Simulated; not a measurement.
# RbAu (Pm-3m) in the unnamed code: a series of runs

Aim: see how the results for RbAu move with the level of theory and the settings. Levels: HSE06, PBE0. Tasks: band structure.

All numbers are computed with the unnamed code; they aren't measurements. Logs are shortened: lines on timing, memory, paths and dates and some standing lists are left out, and cuts for length are marked.

**1. The structure**

Symmetry: Pm-3m, No. 221, cubic system. The conventional cell has a = 4.098 Å, b = 4.098 Å, c = 4.098 Å, α = 90.00°, β = 90.00°, γ = 90.00°. Au (site symmetry m-3m) is surrounded by 8 Rb at 3.55 Å. Rb (site symmetry m-3m) has 8 Au at 3.55 Å as nearest neighbours.

**2. Band structure, HSE06**

input

```
crystal:
  lattice:
    - [4.098, 0.0, 0.0]
    - [0.0, 4.098, 0.0]
    - [0.0, 0.0, 4.098]
  atoms:
    - { symbol: Au, position: [0.0, 0.0, 0.0] }
    - { symbol: Rb, position: [0.5, 0.5, 0.5] }
hamiltonian:
  xc: hse06
  pseudopotentials: { kind: paw }
kpoints:
  mp_grid: { grid: [4, 4, 4] }
  band_path:
    path:
      - [[0.0, 0.0, 0.0], [0.0, 0.5, 0.0], [0.5, 0.5, 0.0], [0.0, 0.0, 0.0], [0.5, 0.5, 0.5], [0.0, 0.5, 0.0]]
      - [[0.5, 0.5, 0.0], [0.5, 0.5, 0.5]]
    npoints: 4
scf:
  occupations: { method: fermi_dirac, width: 0.05 }
  n_extra_bands: 6
output:
  forces: true
  stress: true
  eigenvalues: true
  fatbands: false
```

Potentials or basis: unnamed-code PAW.

What it wrote:

```text
Warning: output.stress: scf.convergence.dr2_threshold = 1e-7 eV (the SCF's general default) is looser than the 2e-10 eV advised for a printed stress (1e-10 eV for each atom of the cell: 2). What an SCF threshold leaves in a stress goes as its square root, and in the free energy as the threshold itself, and one threshold admits the most on a small cell: of the crystals measured, under no hybrid functional and no lock of the moments, on runs that ended without the residual-converged pass, on stresses that held no estimate of that error, the worst erred by over 100 MPa in a component at 1e-7 eV an atom and by under 5 at 1e-10. Set scf.convergence.dr2_threshold to 2e-10 eV or tighter. The threshold is an SCF's pass mark: one that does not reach it within its budget of iterations ends unconverged, or closes short of it on a stop that the run arms, and scf.convergence.dr2_threshold's page says what that costs each kind of run
Warning: output.stress: scf.exx.energy_threshold = 1e-6 eV is looser than the 2e-8 eV advised for a stress under a hybrid functional (1e-8 eV for each atom of the cell: 2). Every SCF of the exchange loop can meet its threshold on dr2 while the loop round them stops early: no threshold on dr2 bounds what that leaves in the stress. Set scf.exx.energy_threshold to 2e-8 eV or tighter. The threshold is the loop's pass mark: a loop that does not reach it within its budget of cycles ends unconverged, and scf.exx.energy_threshold's page has the law
scf.n_extra_bands = 6 over 14 filled bands (N_el = 28.0): the run solves 20 bands
GPUs: using 1 of 1 available (devices: 1).
Engine: dft, x86_64-unknown-linux-gnu
Pseudopotentials: kind: paw
Pseudopotential: Au, paw, valence charge 19, recommended cutoff 420 eV (normal), Au.paw
Pseudopotential: Rb, paw, valence charge 9, recommended cutoff 420 eV (normal), Rb.paw
Functional definition: HSE06
  parameter a = 0.25
  parameter omega = 0.11/bohr
  exchange = pbe_x - a*pbe_x_sr(omega) + a*exact_x_sr(omega)
  correlation = pbe_c
device memory: the entry about to start is reckoned to put 0.5 GiB on a device that reports 49.3 GiB free (of which the cap on the GPU budget leaves the run 18.0 GiB)
GPU FFT provider: cuFFT
GPU libraries: cuBLAS 13.8.2, cuFFT 12.4.0, cuSOLVER 12.3.4
Crystal: 2 atoms, lattice volume = 68.820 Å³
Basis set: ecut = 420 eV, 1357 PW (Γ), exchange–correlation on 60×60×60 points (8 copies of the dense FFT grid, shifted against one another)
Bands: 20, of which v1, the nominal top of the filled ones, is band 14 counted from 1 (13 counted from 0)
Symmetry: 48 space group operations
Space group: Pm-3m (ITA 221), of the structure as read, at distance tolerance 4.1e-5 Å
k-points: 10 of 64
Non-local potential: Au, projectors of the file, l = 0: 3, l = 1: 2, l = 2: 2, l = 3: 1
Non-local potential: Rb, projectors of the file, l = 0: 3, l = 1: 2, l = 2: 2
PAW form: soft (Blöchl's): semilocal exchange-correlation on the pseudo side does not see the compensation charge
PAW frozen core: Au, regenerated for the run's functional, and the local potential with it (the file was generated under x = pbe(κ = 0.804, μ = 0.2195149727645171), c = pbe(β = 0.06672455060314922))
PAW frozen core: Rb, regenerated for the run's functional, and the local potential with it (the file was generated under x = pbe(κ = 0.804, μ = 0.2195149727645171), c = pbe(β = 0.06672455060314922))
PAW one-centre angular grid: Au, 590 points (default); XC on 64 Gauss nodes
PAW one-centre angular grid: Rb, 110 points (default); XC on 64 Gauss nodes
Initial density: superposition of atomic densities (neutral atoms: chi_scale 0, normalization atom), corrected by the library's trained network
Initial wavefunctions: pseudopotential atomic-orbital guess
GPU buffer pool allocated for 27000 grid points (all kernels)
GPU transforms: local potential and band sums: pruned to the plane-wave sphere, on 27×27×27
Functional: x = pbe(κ = 0.804, μ = 0.2195149727645171), c = pbe(β = 0.06672455060314922), warm-up for x = pbe(κ = 0.804, μ = 0.2195149727645171) + 0.25 (exact − pbe) at short range (hse, ω = 0.20786987370883472 Å⁻¹), c = pbe(β = 0.06672455060314922); HSE06 as pw.x's `hse` composes it (authors' and Libxc's form: `xc: wpbeh`)
SCF iter   1: F=—  HF=-16417.178969 eV  |F-HF|=—  |Δ(HF+E_count)|=         —  Δρ=2.00e-3  dr2=1.78e-3  ethr=1.77e-3  ⟨swp⟩=9.5  Hψ=903  notcnv=0
preconditioner: auto → none  [insulator: Δε(μ)=0.234 eV  Ē_g=10.762 eV  σ=0.050 eV  W_gap=0.80  n_scr=18 (ndim 8)  ℏωp=19.0 eV  f_vac=0.019  D(μ)=0.17/eV (n_scr^D=0)]
SCF iter   2: F=—  HF=-16417.179102 eV  |F-HF|=—  |Δ(HF+E_count)|=   1.34e-4  Δρ=5.53e-4  dr2=2.72e-4  ethr=6.36e-6  ⟨swp⟩=4.5  Hψ=608  notcnv=0  defer=3
SCF iter   3: F=—  HF=-16417.179140 eV  |F-HF|=—  |Δ(HF+E_count)|=   3.76e-5  Δρ=3.85e-4  dr2=8.15e-5  ethr=9.71e-7  ⟨swp⟩=3.4  Hψ=410  notcnv=0  defer=1
iter 4 solved again at ethr=7.73e-9 eV; its pass at ethr=2.91e-7 eV (dr2=2.16e-6 eV) is discarded
SCF iter   4: F=—  HF=-16417.179140 eV  |F-HF|=—  |Δ(HF+E_count)|=   2.09e-7  Δρ=8.97e-5  dr2=2.21e-6  ethr=7.73e-9  ⟨swp⟩=2.1  Hψ=742  notcnv=0
SCF iter   5: F=—  HF=-16417.179149 eV  |F-HF|=—  |Δ(HF+E_count)|=   9.12e-6  Δρ=1.48e-5  dr2=6.69e-8  ethr=7.73e-9  ⟨swp⟩=3.0  Hψ=437  notcnv=0
SCF iter   6: F=—  HF=-16417.179150 eV  |F-HF|=—  |Δ(HF+E_count)|=   1.71e-7  Δρ=3.59e-6  dr2=2.13e-9  ethr=2.39e-10  ⟨swp⟩=3.0  Hψ=442  notcnv=0
SCF iter   7: F=-16417.179150 eV  HF=-16417.179150 eV  |F-HF|=9.46e-11  |Δ(HF+E_count)|=   2.74e-8  Δρ=4.37e-7  dr2=9.37e-11  ethr=7.60e-12  ⟨swp⟩=3.0  Hψ=453  notcnv=0
SCF 1 converged in 7 iterations: F = -16417.179150 eV  dr2 = 9.37e-11
device memory: the entry about to start is reckoned to put 1.1 GiB on a device that reports 48.0 GiB free (of which the cap on the GPU budget leaves the run 18.0 GiB)
GPU FFT provider: cuFFT
GPU libraries: cuBLAS 13.8.2, cuFFT 12.4.0, cuSOLVER 12.3.4
Initial density: handed on by an earlier stage of this run
Initial wavefunctions: those handed on with the density
GPU buffer pool allocated for 27000 grid points (all kernels)
GPU transforms: local potential and band sums: pruned to the plane-wave sphere, on 27×27×27
Functional: x = pbe(κ = 0.804, μ = 0.2195149727645171) + 0.25 (exact − pbe) at short range (hse, ω = 0.20786987370883472 Å⁻¹), c = pbe(β = 0.06672455060314922); HSE06 as pw.x's `hse` composes it (authors' and Libxc's form: `xc: wpbeh`)
Exchange kernel: α = 0.2500, screened, ω = 0.2079 Å⁻¹, Wigner–Seitz truncation, v(0) = 1036.8641 eV·Å³, q-mesh 4×4×4, nearest image of the exchange supercell L = 16.39 Å, pair-density grid 20×20×20, without the augmentation charges, whose exchange is taken in its separable form by FFT convolution over the k-point mesh (sized by the pseudopotential files, 30×30×30 at the most), smooth part of the exact exchange by density-matrix convolution in up to 1.87 GiB of GPU memory as planned if the GPU has room (build and FFT work areas not counted)
Frozen-core exchange: fock
iter 1 solved again at ethr=2.91e-4 eV; its pass at ethr=1.00e-1 eV (dr2=8.16e-2 eV) is discarded
SCF iter   1: F=—  HF=-16422.469500 eV  |F-HF|=—  |Δ(HF+E_count)|=         —  Δρ=8.64e-3  dr2=8.53e-2  ethr=2.91e-4  ⟨swp⟩=3.7  Hψ=850  notcnv=0
preconditioner: auto → none  [insulator: Δε(μ)=0.463 eV  Ē_g=12.503 eV  σ=0.050 eV  W_gap=0.98  n_scr=18 (ndim 8)  ℏωp=19.0 eV  f_vac=0.020  D(μ)=0.02/eV (n_scr^D=0)]
SCF iter   2: F=—  HF=-16422.447641 eV  |F-HF|=—  |Δ(HF+E_count)|=   2.19e-2  Δρ=4.53e-3  dr2=1.43e-2  ethr=2.77e-4  ⟨swp⟩=3.1  Hψ=516  notcnv=0
SCF iter   3: F=—  HF=-16422.447267 eV  |F-HF|=—  |Δ(HF+E_count)|=   3.74e-4  Δρ=1.44e-3  dr2=6.82e-4  ethr=5.00e-5  ⟨swp⟩=3.2  Hψ=431  notcnv=0
SCF iter   4: F=—  HF=-16422.447159 eV  |F-HF|=—  |Δ(HF+E_count)|=   1.08e-4  Δρ=7.38e-4  dr2=1.71e-4  ethr=1.97e-6  ⟨swp⟩=2.9  Hψ=360  notcnv=0
SCF iter   5: F=—  HF=-16422.447771 eV  |F-HF|=—  |Δ(HF+E_count)|=   6.12e-4  Δρ=3.99e-4  dr2=1.52e-4  ethr=3.85e-7  ⟨swp⟩=3.9  Hψ=468  notcnv=0
SCF iter   6: F=-16422.447724 eV  HF=-16422.447724 eV  |F-HF|=2.01e-7  |Δ(HF+E_count)|=   4.72e-5  Δρ=2.39e-5  dr2=5.80e-7  ethr=3.85e-7  ⟨swp⟩=3.0  Hψ=402  notcnv=0
SCF 2 stopped early in 6 iterations: F = -16422.447724 eV  dr2 = 5.80e-7
hybrid outer 1: dexx = +4.684e-3 eV, tail = 2.43e-5 eV
GPU FFT provider: cuFFT
GPU libraries: cuBLAS 13.8.2, cuFFT 12.4.0, cuSOLVER 12.3.4
GPU buffer pool allocated for 27000 grid points (all kernels)
GPU transforms: local potential and band sums: pruned to the plane-wave sphere, on 27×27×27
Exchange kernel: α = 0.2500, screened, ω = 0.2079 Å⁻¹, Wigner–Seitz truncation, v(0) = 1036.8641 eV·Å³, q-mesh 4×4×4, nearest image of the exchange supercell L = 16.39 Å, pair-density grid 20×20×20, without the augmentation charges, whose exchange is taken in its separable form by FFT convolution over the k-point mesh (sized by the pseudopotential files, 30×30×30 at the most), smooth part of the exact exchange by density-matrix convolution in up to 1.87 GiB of GPU memory as planned if the GPU has room (build and FFT work areas not counted)
Frozen-core exchange: fock
SCF iter   1: F=—  HF=-16422.447847 eV  |F-HF|=—  |Δ(HF+E_count)|=         —  Δρ=1.01e-4  dr2=7.31e-6  ethr=4.33e-7  ⟨swp⟩=4.6  Hψ=562  notcnv=0
preconditioner: auto → none  [insulator: Δε(μ)=0.332 eV  Ē_g=12.345 eV  σ=0.050 eV  W_gap=0.92  n_scr=18 (ndim 8)  ℏωp=19.0 eV  f_vac=0.021  D(μ)=0.07/eV (n_scr^D=0)]
SCF iter   2: F=—  HF=-16422.447845 eV  |F-HF|=—  |Δ(HF+E_count)|=   2.07e-6  Δρ=1.47e-5  dr2=4.20e-8  ethr=2.58e-8  ⟨swp⟩=3.0  Hψ=399  notcnv=0
SCF iter   3: F=-16422.447845 eV  HF=-16422.447845 eV  |F-HF|=7.37e-9  |Δ(HF+E_count)|=   1.44e-7  Δρ=4.75e-6  dr2=1.04e-8  ethr=1.12e-10  ⟨swp⟩=4.6  Hψ=562  notcnv=0  defer=1
SCF 3 converged in 3 iterations: F = -16422.447845 eV  dr2 = 1.04e-8
  Residual-converged pass: ⟨swp⟩=3.0  Hψ=404  notcnv=0  max |occ|·‖R‖ = 2.3e-6 eV (tolerance 2.4e-6 eV)  dr2=1.04e-8  dr2_onsite=1.82e-9  max |Δocc| = 2.1e-13
hybrid outer 2: dexx = +2.668e-7 eV, tail = 3.48e-8 eV, Δε = 1.64e-3 eV (about 6.65e-5 eV left of the loop's levels)
device memory: the entry about to start is reckoned to put 0.4 GiB on a device that reports 52.6 GiB free (of which the cap on the GPU budget leaves the run 18.0 GiB)
NSCF: frozen V_eff on 26 k-points, pencils in batches of 32, up to order 88
hybrid SCF converged: 2 outer / 9 inner (+7 warm-up), last move |dexx| = 2.67e-7 eV, tail = 3.48e-8 eV
Stability not checked: this state was not tested for a lower state beside it, because the functional holds exact exchange (a hybrid, or Hartree-Fock), whose exchange loop this test does not read (fock_operator; see scf.lower_state_search)
Free energy (F): -16422.447845 eV
Frozen-core exchange: fock
Harris-Foulkes:  -16422.447845 eV  (|F-HF|=7.37e-9)
Internal energy: -16422.447022 eV  (E = F + TS)
E sigma→0 (E₀):  -16422.447434 eV
Entropy (-TS):   -0.000823 eV (-0.411 meV/atom)
Fermi energy:    7.499995 eV
--- Per-component energies (eV) ---
  E_band       = -543.181497
  E_kinetic    = 803.049555
  E_local      = -3475.144838  (includes V_loc(G=0)·N_el)
  E_nonlocal   = 247.764590
  E_hartree    = 1379.408801
  E_xc         = -287.199450
  E_vxc        = -327.460955  (∫ρ·V_xc dr)
  E_exx        = -90.675513  (= α·E_x^exact, valence–valence)
  E_paw        = -12312.206220  (= ΣΔE_a)
  E_vpaw       = -368.854186  (= ΣTr[D̂ρ^β])
  E_aug_tail   = 0.001433  (compensation charges beyond the density's cutoff)
  E_ewald      = -2685.171234
  E_core_change = -2.274145  (= ΣΔE_core)
  E_smearing   = -0.000823  (= −TS)
  E_closure    = -0.000001  (closes the sum)
  Σ components = -16422.447845   (vs F -16422.447845, Δ=0.00e0)
--- Forces (eV/Å), atoms counted from 1 ---
  atom   1  Au     0.00000000    -0.00000000     0.00000000
  atom   2  Rb     0.00000000    -0.00000000     0.00000000
  max |Σ_I F_I| component: 1.58e-30 eV/Å
--- Stress (GPa, compression-positive) ---
        1.233531      -0.000000       0.000000
       -0.000000       1.233531       0.000000
        0.000000       0.000000       1.233531
  P = ⅓ Tr σ = 1.2335 GPa (12.335 kbar)
--- Band table (eV; the first three rows and the last of 10) ---
  k-point 0: bands = ["-101.3551", "-51.5632", "-51.5632", "-51.5632", "-22.3418", "-5.1404", "-5.1404", "-5.1404", "2.8531", "3.1463", "3.1463", "3.6693", "3.6693", "3.6693", "12.3912", "12.3912", "14.1907", "14.1907", "14.1907", "16.8426"]
  k-point 1: bands = ["-101.3551", "-51.5634", "-51.5632", "-51.5632", "-22.3295", "-5.3775", "-5.1280", "-5.1280", "3.1923", "3.2961", "3.6342", "3.6342", "3.6863", "3.7631", "10.2426", "12.3759", "13.3015", "13.3015", "14.6553", "16.7330"]
  k-point 2: bands = ["-101.3551", "-51.5635", "-51.5633", "-51.5633", "-22.3172", "-5.5969", "-5.1156", "-5.1156", "3.2393", "3.4807", "3.6007", "3.6007", "3.7035", "5.3281", "7.6939", "12.3583", "12.6860", "12.6860", "16.6247", "17.6171"]
  k-point 9: bands = ["-101.3552", "-51.5638", "-51.5638", "-51.5638", "-22.2731", "-5.4395", "-5.4395", "-5.4395", "3.4902", "3.4902", "3.4902", "3.9426", "3.9426", "7.3632", "9.1866", "9.1866", "9.1866", "15.9681", "15.9681", "15.9681"]
```

Run time: 38 s. Hardware: 1 × NVIDIA H100 80GB HBM3 with 2 threads of AMD EPYC 7R13 (Zen 3), shared host; peak memory 1.6 GiB.

Results:

| Property | Result |
| --- | --- |
| Free energy | -16422.4478 eV |
| Pressure | 1.2 GPa |
| Band gap on the k mesh | 0.33 eV, indirect (least direct gap 1.82 eV) |
| Band gap along the path | 0.33 eV, indirect (least direct gap 1.82 eV) |

Levels at the corners of the path, in eV from the valence-band top:
| point | band 11 | band 12 | band 13 | band 14 | band 15 | band 16 | band 17 | band 18 |
| --- | --- | --- | --- | --- | --- | --- | --- | --- |
| Γ | -4.22 | -3.69 | -3.69 | -3.69 | 5.03 | 5.03 | 6.83 | 6.83 |
| X | -3.76 | -3.76 | -3.66 | -2.04 | 0.33 | 5.00 | 5.32 | 5.32 |
| M | -3.88 | -3.88 | -3.43 | -1.67 | 2.80 | 2.80 | 4.97 | 7.95 |
| Γ | -4.22 | -3.69 | -3.69 | -3.69 | 5.03 | 5.03 | 6.83 | 6.83 |
| R | -3.87 | -3.42 | -3.42 | 0.00 | 1.82 | 1.82 | 1.82 | 8.60 |
| X | -3.76 | -3.76 | -3.66 | -2.04 | 0.33 | 5.00 | 5.32 | 5.32 |
| M | -3.88 | -3.88 | -3.43 | -1.67 | 2.80 | 2.80 | 4.97 | 7.95 |
| R | -3.87 | -3.42 | -3.42 | 0.00 | 1.82 | 1.82 | 1.82 | 8.60 |

Caveat: spin-orbit coupling is left out, which moves the levels of the heavy elements; the PAW data sets come from PBE, with cores solved anew for the run's functional, which leaves a small shift of forces and pressure; the thresholds are loose for stress.

**3. Band structure, PBE0**

Edit input of step 2 so:

```diff
@@ -9,3 +9,3 @@
 hamiltonian:
-  xc: hse06
+  xc: pbe0
   pseudopotentials: { kind: paw }
```

Potentials or basis: unnamed-code PAW.

Run time: 17 s. Hardware: 1 × NVIDIA H100 80GB HBM3 with 2 threads of AMD EPYC 7R13 (Zen 3), shared host; peak memory 1.7 GiB.

It converged, with:

- Free energy: -16419.4322 eV
- Pressure: 1.2 GPa
- Band gap on the k mesh: 0.92 eV, indirect (least direct gap 2.43 eV)
- Band gap along the path: 0.92 eV, indirect (least direct gap 2.43 eV)

Levels at the corners of the path, in eV from the valence-band top:
```tsv
point	band 10	band 11	band 12	band 13	band 14	band 15	band 16	band 17	band 18	band 19
Γ	-4.33	-4.33	-3.80	-3.80	-3.80	5.68	5.68	7.50	7.50	7.50
X	-3.99	-3.86	-3.86	-3.76	-2.11	0.92	5.64	5.98	5.98	9.94
M	-4.25	-3.99	-3.99	-3.53	-1.74	3.43	3.43	5.62	8.62	8.62
Γ	-4.33	-4.33	-3.80	-3.80	-3.80	5.68	5.68	7.50	7.50	7.50
R	-3.98	-3.98	-3.52	-3.52	0.00	2.43	2.43	2.43	9.25	9.25
X	-3.99	-3.86	-3.86	-3.76	-2.11	0.92	5.64	5.98	5.98	9.94
M	-4.25	-3.99	-3.99	-3.53	-1.74	3.43	3.43	5.62	8.62	8.62
R	-3.98	-3.98	-3.52	-3.52	0.00	2.43	2.43	2.43	9.25	9.25
```

Caveat: spin-orbit coupling is left out, which moves the levels of the heavy elements; the PAW data sets come from PBE, with cores solved anew for the run's functional, which leaves a small shift of forces and pressure; the thresholds are loose for stress.
